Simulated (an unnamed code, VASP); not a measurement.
**GaAs in VASP and in the unnamed code**

INCAR

```
PREC = Accurate
ENCUT = 520
EDIFF = 1E-7
ISMEAR = 0
SIGMA = 0.027000000000000003
LREAL = False
LASPH = True
NELM = 100
ALGO = Fast
ISIF = 2
LWAVE = False
LCHARG = False
GGA = PE
NBANDS = 26
```

File KPOINTS:

```
Automatic mesh
0
Gamma
  8 8 4
```

Contents of POSCAR:

```
GaAs
1.0
    3.9935904432      0.0000000000      0.0000000000
   -1.9967952216      3.4585507761      0.0000000000
    0.0000000000      0.0000000000      6.5861091900
As Ga
2 2
Direct
    0.6666666667      0.3333333333      0.8740159000
    0.3333333333      0.6666666667      0.3740159000
    0.6666666667      0.3333333333      0.4999841000
    0.3333333333      0.6666666667      0.9999841000
```

input.yaml

```yaml
crystal:
  lattice:
    - [3.9935904432, 0.0, 0.0]
    - [-1.9967952216, 3.4585507761, 0.0]
    - [0.0, 0.0, 6.58610919]
  atoms:
    - { symbol: As, position: [0.6666666667, 0.3333333333, 0.8740159] }
    - { symbol: As, position: [0.3333333333, 0.6666666667, 0.3740159] }
    - { symbol: Ga, position: [0.6666666667, 0.3333333333, 0.4999841] }
    - { symbol: Ga, position: [0.3333333333, 0.6666666667, 0.9999841] }
hamiltonian:
  xc: pbe
  pseudopotentials: { kind: paw }
kpoints:
  mp_grid: { grid: [8, 8, 4] }
scf:
  occupations: { method: gaussian, width: 0.027 }
output:
  forces: true
  stress: true
  eigenvalues: true
```

Measurements of this composition are mostly on another form, of space group No. 216.

Alike in both runs: task single point; functional PBE; k mesh 8 × 8 × 4; occupations gaussian, width 0.027 eV; no spin polarisation.

|  | VASP | unnamed code |
| --- | --- | --- |
| version | VASP 6.6.1 | unnamed code |
| potentials or method | VASP PAW PBE potentials, release 64 (As, Ga_d) | unnamed-code PAW |
| plane-wave cutoff (eV) | 520 | 420 |
| valence electrons in the cell | 36 | 56 |

```tsv
	VASP	unnamed code	unnamed code less VASP
gap on the k mesh at the Fermi level (eV)	0.47	0.47	-0.004
least direct gap on the mesh (eV)	0.47	0.47	-0.004
pressure (GPa)	3.0	2.7	-0.21
largest component of the traceless stress (GPa)	0.07	0.08	+0.005
rms of the force components (eV/Å)	0.009	0.008	-0.0005
```

Atom by atom the forces differ by 0.000 eV/Å (rms over components). The two sets of potentials don't hold the same shells in valence.

A k mesh can miss the band edges. PBE gaps usually lie below the measured ones, often by a third to a half.

Run times:

|  | VASP | unnamed code |
| --- | --- | --- |
| wall time | not given | 7 s |
| run on | 1 core | 2 threads |
| processor | Intel Xeon Platinum 8259CL (Skylake/Cascade Lake) | Intel Xeon at 2.5 GHz (Skylake/Cascade Lake) |
| launch command | `mpirun -np 1 vasp_std > vasp.out` | `dft run input.yaml --threads 2 --pin off --max-ram 5632MiB --backend cpu --events-out ev --progress --plain --runs-dir out` |

Each run was timed once on a shared host, so it is rough. A time includes anything else that the run computed. The unnamed code was a development build. These times show the scale of the cost.
